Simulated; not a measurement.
NaSr4B3N6, one structure, two calculations

Cell: an entry of the Crystallography Open Database (COD), its atoms then relaxed with PBE in this cell.

```xyz
14
Lattice="-3.7840 3.7840 3.7840 3.7840 -3.7840 3.7840 3.7840 3.7840 -3.7840" Properties=species:S:1:pos:R:3 pbc="T T T"
Na    0.0000    0.0000    0.0000
Sr    1.8920    1.8920    1.8920
Sr   -1.8920    1.8920    1.8920
Sr    1.8920    1.8920   -1.8920
Sr    1.8920   -1.8920    1.8920
B     3.7840    0.0000    0.0000
B     0.0000    3.7840    0.0000
B     0.0000    0.0000    3.7840
N     2.4368    0.0000    0.0000
N     0.0000    2.4368    0.0000
N     5.1312    0.0000    0.0000
N     0.0000    5.1312    0.0000
N     0.0000    0.0000    2.4368
N     0.0000    0.0000    5.1312
```

Sites (sets of like atoms) are named by element and the number of their first atom in this list.

First run. All values are calculated (DFT, PBE, plane waves and PAW, scalar-relativistic, 420 eV cutoff, Γ-centred 5×5×5 k-points, Fermi–Dirac smearing 0.02 eV), not measured.

```
site  atom  V_zz (10²¹ V/m²)     η
  Sr     2             -6.58  0.00
   B     6             -3.40  0.00
   N     9             -1.13  0.00
```

Second run. The same atoms and settings, except that the cutoff is 300 eV.

(1) What does the second run give?

Results:

(1) 

| site | atom | V_zz | η | change of V_zz |
| --- | --- | --- | --- | --- |
| Sr | 2 | -6.42 | 0.00 | +0.16 |
| B | 6 | -3.18 | 0.00 | +0.22 |
| N | 9 | -1.01 | 0.00 | +0.12 |

The largest change of V_zz is on B, from -3.40 to -3.18. In per cent, |V_zz| changes by -2 on Sr, -7 on B, -10 on N (all sites that start above 0.5). Sites without a gradient aren't listed.

Without spin–orbit coupling (the program notes it for Sr) the gradients can shift by some per cent, and by up to a factor of two, as the program warns.

Of two timed runs behind this (inputs of 14 atoms), the shorter needed 7.6 s of wall time and the longer 30 s, on one thread of Arm Neoverse V2. Launch command: `dft run input.yaml --threads 1 --pin off --max-ram 2560MiB --backend cpu --events-out ev --progress --plain --runs-dir out`. The hosts were shared, so the times are rough. The program was a development build.
